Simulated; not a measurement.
A plane-wave DFT run (scalar-relativistic PAW potentials unless the input names others): input and command.

```yaml
crystal:
  lattice:
    - [0.0, 1.8584420788, 1.7097667125]
    - [1.8584420788, 0.0, 1.7097667125]
    - [1.8584420788, 1.8584420788, 0.0]
  atoms:
    - { symbol: Cu, position: [0.0, 0.0, 0.0] }
basis:
  ecutwfc: 650.0
kpoints:
  mp_grid: { grid: [24, 24, 24] }
hamiltonian:
  xc: pbe
scf:
  occupations: { method: gaussian, width: 0.15 }
  mixing: { algorithm: broyden, beta: 1.0, ndim: 1, preconditioner: none }
  max_iter: 75
output:
  forces: true
  eigenvalues: true
  stress: true
```

```bash
dft run input.yaml --threads 1 --pin off --max-ram 2560MiB --backend cpu --events-out ev --progress --plain --runs-dir out
```

Abridged log:
```
Pseudopotentials: kind: paw
Pseudopotential: Cu, paw, valence charge 19, recommended cutoff 420 eV (normal)
Functional definition: PBE
Crystal: 1 atom, lattice volume = 11.810 Å³
Basis set: ecut = 650 eV, 451 PW (Γ), exchange–correlation on 48×48×48 points (8 copies of the dense FFT grid, shifted against one another)
Bands: 14, of which v1, the nominal top of the filled ones, is band 10 counted from 1 (9 counted from 0)
Symmetry: 16 space group operations
Space group: I4/mmm (ITA 139), of the structure as read, at distance tolerance 2.3e-5 Å
k-points: 1063 of 13824
Initial density: superposition of atomic densities (neutral atoms: chi_scale 0, normalization atom), corrected by the library's trained network
Initial wavefunctions: pseudopotential atomic-orbital guess
Functional: x = pbe(κ = 0.804, μ = 0.21951497), c = pbe(β = 0.06672455)
SCF iter   1: F=—  HF=-6625.171014 eV  |F-HF|=—  |Δ(HF+E_count)|=         —  Δρ=1.33e-3  dr2=9.39e-5  ethr=1.77e-3  ⟨swp⟩=5.0  Hψ=74794  notcnv=0
SCF iter   2: F=—  HF=-6625.171117 eV  |F-HF|=—  |Δ(HF+E_count)|=   1.02e-4  Δρ=2.52e-4  dr2=2.85e-6  ethr=4.94e-7  ⟨swp⟩=2.8  Hψ=33544  notcnv=0  κ⁻¹=1.0e0(r=1)
SCF iter   3: F=—  HF=-6625.171167 eV  |F-HF|=—  |Δ(HF+E_count)|=   5.01e-5  Δρ=1.71e-3  dr2=1.85e-4  ethr=5.26e-10  ⟨swp⟩=8.4  Hψ=87934  notcnv=0  κ⁻¹=1.0e0(r=1)
SCF iter   4: F=—  HF=-6625.171119 eV  |F-HF|=—  |Δ(HF+E_count)|=   4.74e-5  Δρ=5.87e-4  dr2=2.16e-5  ethr=1.50e-8  ⟨swp⟩=2.0  Hψ=24635  notcnv=0  κ⁻¹=1.0e0(r=1)
SCF iter   5: F=-6625.171113 eV  HF=-6625.171113 eV  |F-HF|=1.31e-7  |Δ(HF+E_count)|=   6.41e-6  Δρ=3.86e-5  dr2=9.36e-8  ethr=5.26e-10  ⟨swp⟩=3.8  Hψ=64540  notcnv=0
SCF 1 converged in 5 iterations: F = -6625.171113 eV  dr2 = 9.36e-8
SCF converged after 5 iterations
Stability not checked: this state was not tested for a lower state beside it, because the mixer in use, unlike msr1, does not test its closes by its own steps (another_mixer; see scf.mixing.algorithm and scf.lower_state_search)
Free energy (F): -6625.171113 eV
Harris-Foulkes:  -6625.171113 eV  (|F-HF|=1.31e-7)
Internal energy: -6625.167638 eV  (E = F + TS)
E sigma→0 (E₀):  -6625.169375 eV
Entropy (-TS):   -0.003475 eV (-3.475 meV/atom)
Fermi energy:    16.780759 eV
--- Forces (eV/Å), atoms counted from 1 ---
  atom   1  Cu     0.00000000     0.00000000     0.00000000
--- Stress (GPa, compression-positive) ---
        0.791081       0.000000       0.000000
        0.000000       0.791081       0.000000
        0.000000       0.000000       4.112487
  P = ⅓ Tr σ = 1.8982 GPa (18.982 kbar)
```

One setting here is unusual or wrong in general: mixing far too strong (scf.mixing: not typed → {"algorithm": "broyden", "beta": 1.0, "ndim": 1, "preconditioner": "none"}). For this cell it did little harm to the result: the run converged in 5 SCF iterations (reference: 6) with an energy at zero smearing within 0.01 meV/atom of the reference's, pressure 1.90 GPa, largest force 0.000 eV/Å, no gap on the mesh. A reference run from the same start on usual settings converged with pressure 1.90 GPa, largest force 0.000 eV/Å, no gap on the mesh.

Time: 18 s on 1 thread of Intel(R) Xeon(R) Platinum 8259CL CPU @ 2.50GHz (Skylake/Cascade Lake) (shared host), peak memory 0.59 GiB.